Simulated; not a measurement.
Structures of Mg2Si: which is lowest?

Plane-wave DFT with scalar-relativistic PAW potentials, cutoff 420 eV, Γ-centred meshes chosen by cell and gap, Gaussian smearing with energies taken to zero width. Every cell was relaxed (cell and atoms) in a run of its own, within the symmetry of its start. Functional: PBEsol.

Relaxed structures (starts from databases or built by putting these elements on another compound's sites):
A. Fm-3m, 3 atoms in the computed cell, a = 6.326 Å; sites (symmetry × multiplicity) Mg -43m × 8, Si m-3m × 4; start: database
B. P6_3/mmc, 6 atoms in the computed cell, a = 4.612 Å, c = 6.009 Å; sites (symmetry × multiplicity) Si -6m2 × 2, Mg -3m. × 2 + -6m2 × 2; start: built

Question: Rank them by energy. Could pressure change the order?

Answer:
| structure | group | E − E(lowest) (meV/atom) | V (Å³/atom) | gap on mesh (eV) |
| --- | --- | --- | --- | --- |
| A | Fm-3m | 0.0 | 21.10 | 0.11 |
| B | P6_3/mmc | 133 | 18.45 | 0.00 |

A is lowest, 133 meV/atom under B. B is denser by 2.65 Å³/atom, so pressure favours it: ΔE/ΔV, with ΔE in eV and 1 eV/Å³ = 160.2 GPa, gives about 8 GPa for equal enthalpy if both cells were rigid, a rough figure since the two compress differently. Other structures may lie lower than all of these, and vibrations aren't counted.

Timing: of two timed runs behind this (PBEsol cell relaxation; inputs of 3 to 6 atoms), the shorter took 19 s of wall time and the longer 28 s, on one thread of Intel Xeon 6975P-C (Granite Rapids), where recorded. Some hosts were shared, so the times are rough. The program was a development build.
